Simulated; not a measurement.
Space group Cmmm (No. 65). a = 3.184 Å, b = 4.663 Å, c = 4.299 Å, α = 90.00°, β = 90.00°, γ = 90.00°
```json
{"atom": "Ti", "site": "2c", "symmetry": "mmm", "x": "0.5000", "y": "0.0000", "z": "0.5000"}
{"atom": "Mo", "site": "2a", "symmetry": "mmm", "x": "0.0000", "y": "0.0000", "z": "0.0000"}
```

Equation of state of this TiMo structure (not necessarily the ground state), with shape and atoms relaxed at each volume where symmetry leaves them free. It has no gap at any of these volumes. All numbers below come from DFT PBE, scalar-relativistic, plane waves, PAW.

Cutoff 420 eV; k points 16×16×10 on the computed 2-atom cell (Γ-centred); Gaussian smearing, width 0.10 eV; no spin polarisation.

```
V (Å³/atom) E − E(largest V) (meV/atom) P (GPa)
     14.043                        78.78    28.68
     14.521                         6.72    19.86
     15.000                       -40.84    12.25
     15.479                       -67.25     5.68
     15.957                       -75.39     0.00
     16.436                       -67.73    -4.91
     16.915                       -46.41    -9.15
     17.553                         0.00   -13.90
```

Problem. Fit a third-order Birch–Murnaghan equation to E(V).

Solution. V0 = 15.95 Å³/atom, B0 = 176 GPa, B0' = 3.8.

Wall time of the runs with 2 atoms in the input, where recorded: PBE fixed-volume relaxation (7 runs), 23 to 40 s each; PBE cell relaxation, 69 s. They ran on one thread of Arm Neoverse V2. The times give a sense of scale, and aren't a controlled comparison. The hosts were shared, and the program was a development build.
